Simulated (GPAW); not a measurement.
W:

```
CELL_PARAMETERS angstrom
0.00000 2.03000 2.03000
2.03000 0.00000 2.03000
2.03000 2.03000 0.00000
ATOMIC_POSITIONS crystal
W 0.00000 0.00000 0.00000
```

This isn't the form of W at room conditions, which is bcc.

| Item | Value |
| --- | --- |
| Program | GPAW 26.7.0 |
| Task | relaxation of cell and atoms |
| Functional | LDA |
| Potentials or basis | the program's PAW data sets (release 1.2.1) made for this functional |
| Cutoff | 600 eV |
| Basis | pw |
| k mesh | 11 × 11 × 11 |
| Occupations | fermi-dirac, width 0.05 eV |
| Spin | no spin polarisation |

At the start: pressure -18.5 GPa; volume 16.73 Å³/atom.

Problem. Where does the relaxation end?

Solution. Over 4 steps the energy falls by 64.9 meV/atom and the volume is 15.67 Å³/atom (-6.4 %); space group Fm-3m (No. 225, to 0.05 Å).

Step by step:
```tsv
step	energy change (eV)	largest force (eV/Å)	pressure (GPa)	volume (Å³)
1	0.0000	0.0000	-18.52	16.73
2	-0.0600	0.0000	5.68	15.40
3	-0.0649	0.0000	-0.34	15.68
4	-0.0649	0.0000	0.00	15.67
```

Final structure:
```
W
1.0
     0.00000    1.98602    1.98602
     1.98602    0.00000    1.98602
     1.98602    1.98602    0.00000
W
1
Direct
  0.00000 0.00000 0.00000
```

Caveat: the real-space grid changes only in steps as the cell moves.

Time and hardware: the LDA cell relaxation behind this took 25 s of wall time on one thread of Arm Neoverse V2. The host was shared with other jobs, which can slow a run.
